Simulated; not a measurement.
Runs of the program on Ba2CoWO6. It takes space group Fm-3m (No. 225, cubic). Conventional cell: a = 8.108 Å, b = 8.108 Å, c = 8.108 Å, α = 90.00°, β = 90.00°, γ = 90.00°. Around W (site symmetry m-3m) lie 6 O at 1.93 Å. Ba (site symmetry -43m) is surrounded by 12 O at 2.87 Å. Co (site symmetry m-3m) has 6 O at 2.13 Å as nearest neighbours. Around O (site symmetry 4mm) lie 1 W at 1.93 Å and 1 Co at 2.13 Å.

```tsv
level	U	hubbard projectors	double counting	gap on the mesh (eV)	pressure (GPa)	moment (μB)	relaxed volume (Å³/atom)
PBEsol+U	Co d U = 3 eV, W d U = 3 eV	ortho-atomic (the default)	fll (the default)	1.50	0.0	3.00	(a)
PBEsol+U	Co d U = 1 eV, W d U = 1 eV	ortho-atomic (the default)	fll (the default)	none	0.0	3.00	13.00
PBEsol	-	-	-	none	0.0	3.00	(c)
PBEsol+U	Co d U = 4 eV, W d U = 4 eV	ortho-atomic (the default)	fll (the default)	1.98	0.0	3.00	(b)
PBEsol+U	Co d U = 2 eV, W d U = 2 eV	ortho-atomic (the default)	fll (the default)	0.82	0.0	3.00	13.06
```

Alike in all rows: task relaxation of cell and atoms; potentials or basis built-in PAW; spin collinear, ferromagnetic start; cell relaxed; k mesh 6 × 6 × 6; cutoff (eV) 420; smearing fermi-dirac 0.05 eV.

Fill in the values left out.

(a) 13.11; (b) 13.16; (c) 12.88.

Caveats: the plane-wave basis is chosen anew once the cell has moved, so the energies of steps on either side of that aren't comparable; a cell with one magnetic atom can't hold antiferromagnetic order, which such compounds often take; the PAW data sets come from PBE, with cores solved anew for the run's functional, which leaves a small shift of forces and pressure; the magnetic or orbital state may not be the lowest (some runs); spin-orbit coupling is left out, which moves the levels of the heavy elements (some runs); semilocal functionals often make such compounds metallic where correlation or magnetic order opens a gap, which also shifts bond lengths (some runs).

A k mesh can miss the band edges, and the runs leave out spin-orbit coupling on Ba, W.

A gap of «none» marks a metal or a gap under the smearing width.

Wall times with 10 atoms in the input: PBEsol cell relaxation, 32 s; PBEsol+U cell relaxation (4 runs), 5.5 to 6.8 min each. They ran on 4 threads of Arm Neoverse V2. Launch command: `dft run input.yaml --threads 4 --pin off --max-ram 11264MiB --backend cpu --events-out ev --progress --plain --runs-dir out`. Each time covers all that its run computed. The hosts were shared, so the times are rough. The program was a development build.
